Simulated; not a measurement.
The system is YVO4.

```
Y V O
1.0
    -3.55000    3.55000    3.13500
     3.55000   -3.55000    3.13500
     3.55000    3.55000   -3.13500
Y V O
2 2 8
Direct
  0.75000 0.25000 0.50000
  0.00000 0.00000 0.00000
  0.25000 0.75000 0.50000
  0.50000 0.50000 0.00000
  0.65000 0.84000 0.19000
  0.59000 0.90000 0.69000
  0.65000 0.46000 0.81000
  0.21000 0.90000 0.31000
  0.10000 0.79000 0.69000
  0.16000 0.35000 0.81000
  0.10000 0.41000 0.31000
  0.54000 0.35000 0.19000
```

Base run:

* Program: an electronic-structure code
* Functional: r2SCAN
* Potentials or basis: all-electron LAPW, scalar-relativistic
* Cutoff: 544 eV (chosen from the basis error)
* Basis error allowed: 0.002 eV/atom
* k mesh: 6 × 6 × 6
* Occupations: fermi-dirac, width 0.05 eV
* Spin: collinear spin, ferromagnetic start
* Starting moments: [0.0, 0.0, 2.0, 2.0, 0.0, 0.0, 0.0, 0.0, 0.0, 0.0, 0.0, 0.0] μB

Its results: band gap on the k mesh 3.62 eV, direct; pressure 9.7 GPa; net moment 0.00 μB per cell; largest force 3.327 eV/Å.

Q: The run is repeated on the same cell with these changes: functional from r2SCAN to PBEsol. What comes out?

A: Band gap on the k mesh 3.15 eV, direct; pressure 8.2 GPa; net moment 0.00 μB per cell; largest force 3.368 eV/Å.

r2SCAN gives the wider gap, since meta-GGAs in the generalised Kohn-Sham scheme recover part of the derivative discontinuity.

Caveats: forces of over 1 eV/Å show positions far from the minimum, so gaps and moduli don't describe the material at rest; the starting moments weren't kept.

Wall times with 12 atoms in the input: PBEsol band structure, 3 min; r2SCAN band structure, 3.7 min. They ran on 8 threads of Intel Xeon Platinum 8375C (Ice Lake). Launch command: `dft run input.yaml --threads 8 --pin off --max-ram 28672MiB --backend cpu --events-out ev --progress --plain --runs-dir out`. The times give a sense of scale, and aren't a controlled comparison. The hosts were shared with other jobs. The program was a development build.
